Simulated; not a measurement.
# ZrO2 (P4_2/nmc): notebook

The runs below take ZrO2 through single point, relaxation of cell and atoms, with PBE.

Everything below comes from runs of the program. Logs are shortened: lines on timing, memory, paths and dates and some standing lists are left out, and cuts for length are marked.

**1. The crystal as given**

It takes space group P4_2/nmc (No. 137, tetragonal). The conventional cell has a = 3.596 Å, b = 3.596 Å, c = 5.177 Å, α = 90.00°, β = 90.00°, γ = 90.00°. Zr (site symmetry -4m2) has 8 O at 2.08 to 2.37 Å as nearest neighbours. O (site symmetry 2mm) has 4 Zr at 2.08 to 2.37 Å as nearest neighbours.

**2. Single point, PBE**

input.yaml

```yaml
crystal:
  lattice:
    - [3.5961, 0.0, 0.0]
    - [0.0, 3.5961, 0.0]
    - [0.0, 0.0, 5.177]
  atoms:
    - { symbol: Zr, position: [0.5, 0.5, 0.5] }
    - { symbol: Zr, position: [0.0, 0.0, 0.0] }
    - { symbol: O, position: [0.5, 0.0, 0.797] }
    - { symbol: O, position: [0.5, 0.0, 0.297] }
    - { symbol: O, position: [0.0, 0.5, 0.703] }
    - { symbol: O, position: [0.0, 0.5, 0.203] }
hamiltonian:
  xc: pbe
  pseudopotentials: { kind: paw }
kpoints:
  mp_grid: { grid: [7, 7, 5] }
scf:
  occupations: { method: gaussian, width: 0.011 }
output:
  forces: true
  stress: true
  eigenvalues: true
```

Potentials or basis: built-in PAW.

Command:

```sh
$ dft run input.yaml --threads 2 --pin off --max-ram 5632MiB --backend cpu --events-out ev --progress --plain --runs-dir out
```

Output:

```text
Warning: RAYON_NUM_THREADS=2 ignored (pool sized by the plan → 2); use --threads N
Engine: dft, x86_64-unknown-linux-gnu
Pseudopotentials: kind: paw
Pseudopotential: Zr, paw, valence charge 12, recommended cutoff 420 eV (normal), Zr.paw
Pseudopotential: O, paw, valence charge 6, recommended cutoff 420 eV (normal), O.paw
Functional definition: PBE
  parameter kappa = 0.804
  parameter beta = 0.06672455060314922
  exchange = pbe_x(kappa = kappa, mu = beta*pi^2/3)
  correlation = pbe_c(beta = beta)
Crystal: 6 atoms, lattice volume = 66.949 Å³
Basis set: ecut = 420 eV, 1297 PW (Γ), exchange–correlation on 50×50×72 points (8 copies of the dense FFT grid, shifted against one another)
Bands: 30, of which v1, the nominal top of the filled ones, is band 24 counted from 1 (23 counted from 0)
Symmetry: 16 space group operations
Space group: P42/nmc (ITA 137), of the structure as read, at distance tolerance 4.1e-5 Å
k-points: 30 of 245
Non-local potential: Zr, projectors of the file, l = 0: 3, l = 1: 2, l = 2: 2, l = 3: 2
Non-local potential: O, projectors of the file, l = 0: 2, l = 1: 2, l = 2: 1
PAW form: soft (Blöchl's): semilocal exchange-correlation on the pseudo side does not see the compensation charge
PAW one-centre angular grid: Zr, 590 points (default); XC on 64 Gauss nodes
PAW one-centre angular grid: O, 110 points (default); XC on 64 Gauss nodes
Initial density: superposition of atomic densities (neutral atoms: chi_scale 0, normalization atom), corrected by the library's trained network
Initial wavefunctions: pseudopotential atomic-orbital guess
Functional: x = pbe(κ = 0.804, μ = 0.2195149727645171), c = pbe(β = 0.06672455060314922)
SCF iter   1: F=—  HF=-10647.804224 eV  |F-HF|=—  |Δ(HF+E_count)|=         —  Δρ=3.24e-3  dr2=1.55e-3  ethr=1.77e-3  ⟨swp⟩=5.8  Hψ=3761  notcnv=0
preconditioner: auto → Resta (q_TF=auto, 2.581 Å⁻¹)  ε∞=4.2  [insulator: Δε(μ)=4.023 eV  Ē_g=16.762 eV  σ=0.011 eV  W_gap=1.00  n_scr=20 (ndim 8)  ℏωp=30.1 eV  f_vac=0.019  D(μ)=0.00/eV (n_scr^D=0)  ε∞_Penn≈4.2]
SCF iter   2: F=—  HF=-10647.804001 eV  |F-HF|=—  |Δ(HF+E_count)|=   2.23e-4  Δρ=1.65e-3  dr2=4.16e-4  ethr=3.22e-6  ⟨swp⟩=2.0  Hψ=1976  notcnv=0  defer=60
SCF iter   3: F=—  HF=-10647.804236 eV  |F-HF|=—  |Δ(HF+E_count)|=   2.35e-4  Δρ=3.10e-4  dr2=3.99e-5  ethr=8.68e-7  ⟨swp⟩=2.0  Hψ=1437  notcnv=0
automatic band count: iteration 3 solves 28 bands in place of 30: the levels show a gap, and the empty bands left out lie too high to hold charge; the band table lists the bands solved (type scf.n_extra_bands for more)
SCF iter   4: F=—  HF=-10647.804266 eV  |F-HF|=—  |Δ(HF+E_count)|=   2.99e-5  Δρ=8.00e-5  dr2=2.20e-6  ethr=8.31e-8  ⟨swp⟩=2.0  Hψ=1320  notcnv=0
iter 5 did not close the SCF: its close was put off for the readings that it lacked (scf_convergence_deferred on its scf_iter line)
SCF iter   5: F=-10647.804268 eV  HF=-10647.804268 eV  |F-HF|=7.16e-8  |Δ(HF+E_count)|=   1.89e-6  Δρ=1.69e-5  dr2=8.45e-8  ethr=4.59e-9  ⟨swp⟩=2.6  Hψ=1493  notcnv=0
SCF iter   6: F=-10647.804268 eV  HF=-10647.804268 eV  |F-HF|=1.05e-8  |Δ(HF+E_count)|=   7.63e-8  Δρ=5.66e-6  dr2=1.08e-8  ethr=1.76e-10  ⟨swp⟩=2.4  Hψ=2963  notcnv=0
SCF 1 converged in 6 iterations: F = -10647.804268 eV  dr2 = 1.08e-8
SCF converged after 6 iterations
Free energy (F): -10647.804268 eV
Harris-Foulkes:  -10647.804268 eV  (|F-HF|=1.05e-8)
Internal energy: -10647.804268 eV  (E = F + TS)
E sigma→0 (E₀):  -10647.804268 eV
Fermi energy:    13.324868 eV
--- Per-component energies (eV) ---
  E_band       = -136.133582
  E_kinetic    = 1376.648557
  E_local      = -2327.262391  (includes V_loc(G=0)·N_el)
  E_nonlocal   = 342.948496
  E_hartree    = 768.889858
  E_xc         = -624.170088
  E_vxc        = -765.989193  (∫ρ·V_xc dr)
  E_paw        = -6537.998354  (= ΣΔE_a)
  E_vpaw       = -300.270168  (= ΣTr[D̂ρ^β])
  E_aug_tail   = 0.010059  (compensation charges beyond the density's cutoff)
  E_ewald      = -3646.870405
  E_smearing   = -0.000000  (= −TS)
  E_closure    = -0.000000  (closes the sum)
  Σ components = -10647.804268   (vs F -10647.804268, Δ=0.00e0)
--- Forces (eV/Å), atoms counted from 1 ---
  atom   1  Zr     0.00000000     0.00000000     0.00000000
  atom   2  Zr     0.00000000     0.00000000    -0.00000000
  atom   3  O      0.00000000     0.00000000     0.04082268
  atom   4  O      0.00000000     0.00000000     0.04082268
  atom   5  O      0.00000000     0.00000000    -0.04082268
  atom   6  O      0.00000000     0.00000000    -0.04082268
  max |Σ_I F_I| component: 9.71e-17 eV/Å
--- Stress (GPa, compression-positive) ---
        4.961965       0.000000       0.000000
        0.000000       4.961965       0.000000
        0.000000       0.000000       5.904183
  P = ⅓ Tr σ = 5.2760 GPa (52.760 kbar)
--- Band table (eV; the first three rows and the last of 30) ---
  k-point 0: bands = ["-36.1032", "-36.0474", "-14.6747", "-14.1250", "-14.1250", "-13.9998", "-13.9690", "-13.9690", "-6.2794", "-5.0434", "-4.3565", "-4.0508", "6.3127", "6.6427", "6.7844", "6.7844", "8.8564", "8.8564", "10.0443", "10.0443", "10.7765", "11.2026", "11.2026", "11.2038", "15.3341", "15.8583", "16.4435", "16.5867"]
  k-point 1: bands = ["-36.0979", "-36.0528", "-14.6180", "-14.1103", "-14.1103", "-14.0736", "-13.9840", "-13.9840", "-6.1060", "-4.9591", "-4.5633", "-4.1528", "6.6431", "6.8979", "6.8979", "7.0096", "8.4387", "8.4387", "10.1565", "10.3873", "10.3873", "10.6292", "11.2329", "11.2329", "15.4357", "16.0104", "16.4441", "16.4914"]
  k-point 2: bands = ["-36.0840", "-36.0667", "-14.4629", "-14.2559", "-14.0719", "-14.0719", "-14.0231", "-14.0231", "-5.6487", "-5.0658", "-4.7278", "-4.4194", "7.2275", "7.2275", "7.5588", "7.7948", "7.7948", "8.0006", "8.8527", "9.3444", "10.7659", "10.7659", "11.2818", "11.2818", "15.7165", "16.0987", "16.3408", "16.5392"]
  k-point 29: bands = ["-36.0437", "-36.0428", "-14.5495", "-14.5347", "-14.4149", "-14.3857", "-14.1314", "-14.1309", "-4.6376", "-4.6021", "-4.4690", "-4.4143", "6.8701", "6.9369", "7.6695", "7.7637", "8.9378", "9.1404", "9.4478", "9.7489", "10.2162", "10.2462", "11.1186", "11.1825", "16.4215", "16.4422", "16.7614", "16.7739"]
```

Run time: 11 s. Hardware: 2 threads of Intel Xeon at 2.50GHz (Skylake/Cascade Lake), shared host; peak memory 0.37 GiB.

What came out:

* Free energy: -10647.8043 eV
* Pressure: 5.3 GPa
* Largest force: 0.041 eV/Å
* Band gap on the k mesh: 4.02 eV, indirect (least direct gap 4.13 eV)

Forces in eV/Å, atoms in the order of the input:
```
Zr   0.000  0.000  0.000
Zr   0.000  0.000  0.000
O    0.000  0.000  0.041
O    0.000  0.000  0.041
O    0.000  0.000 -0.041
O    0.000  0.000 -0.041
```

Stress tensor (GPa, compression positive):
```
4.96 0.00 0.00
0.00 4.96 0.00
0.00 0.00 5.90
```

Levels at points of the mesh, in eV from the valence-band top:
| k point | band 21 | band 22 | band 23 | band 24 | band 25 | band 26 | band 27 | band 28 |
| --- | --- | --- | --- | --- | --- | --- | --- | --- |
| (0.00, 0.00, 0.00) | -0.54 | -0.11 | -0.11 | -0.11 | 4.02 | 4.54 | 5.13 | 5.27 |

Caveat: odd divisions of the mesh miss points on the zone boundary, where band edges often lie, so the gap on the mesh can be too wide; the pressure holds a Pulay correction of +0.7 GPa for the finite cutoff. A k mesh can miss the band edges.

**3. Relaxation of cell and atoms, PBE**

input.yaml: that of step 2 with these lines changed.

```diff
@@ -18,3 +18,3 @@
 scf:
-  occupations: { method: gaussian, width: 0.011 }
+  occupations: { method: fermi_dirac, width: 0.05 }
 output:
@@ -23 +23,5 @@
   eigenvalues: true
+relax:
+  f_tol: 0.01
+  max_steps: 40
+  cell: { stress_tol: 0.05 }
```

Potentials or basis: built-in PAW.

Command:

```sh
$ dft run input.yaml --threads 2 --pin off --max-ram 5632MiB --backend cpu --events-out ev --progress --plain --runs-dir out
```

Run time: 59 s. Hardware: 2 threads of Intel Xeon at 2.50GHz (Skylake/Cascade Lake), shared host; peak memory 0.4 GiB.

It converged, with:

- Free energy: -10647.8471 eV
- Relaxed volume: 11.54 Å³/atom
- Relaxed cell: a = 3.621 Å, b = 3.621 Å, c = 5.282 Å, α = 90.00°, β = 90.00°, γ = 90.00°
- Space group after relaxing (to 0.05 Å): P4_2/nmc (No. 137)
- Energy gained by relaxing: 7.1 meV/atom
- Ionic steps: 8
- Pressure after relaxing: 0.0 GPa
- Band gap on the k mesh: 4.05 eV, indirect (least direct gap 4.13 eV)

Step by step:
```csv
step,energy change (eV),largest force (eV/Å),volume (Å³)
1,0.0000,0.0408,66.95
2,-0.0200,0.1528,68.95
3,-0.0236,0.0888,68.90
4,-0.0302,0.0076,69.06
5,-0.0301,0.0010,69.11
6,-0.0426,0.0025,69.11
7,-0.0421,0.0004,69.25
8,-0.0429,0.0005,69.25
```

Final structure:
```yaml
crystal:
  lattice:
    - [3.62096, 0.00000, 0.00000]
    - [0.00000, 3.62096, 0.00000]
    - [0.00000, 0.00000, 5.28181]
  atoms:
    - { symbol: Zr, position: [0.50000, 0.50000, 0.50000] }
    - { symbol: Zr, position: [0.00000, 0.00000, 0.00000] }
    - { symbol: O, position: [0.50000, 0.00000, 0.80715] }
    - { symbol: O, position: [0.50000, 0.00000, 0.30715] }
    - { symbol: O, position: [0.00000, 0.50000, 0.69285] }
    - { symbol: O, position: [0.00000, 0.50000, 0.19285] }
```

Levels at points of the mesh, in eV from the valence-band top:
```csv
k point,band 20,band 21,band 22,band 23,band 24,band 25,band 26,band 27,band 28,band 29
"(0.00, 0.00, 0.00)",-1.33,-0.84,-0.15,-0.08,-0.08,4.05,4.57,5.17,5.43,6.54
```

Caveat: odd divisions of the mesh miss points on the zone boundary, where band edges often lie, so the gap on the mesh can be too wide; the plane-wave basis is chosen anew once the cell has moved, so the energies of steps on either side of that aren't comparable; the pressure holds a Pulay correction of +0.7 GPa for the finite cutoff.
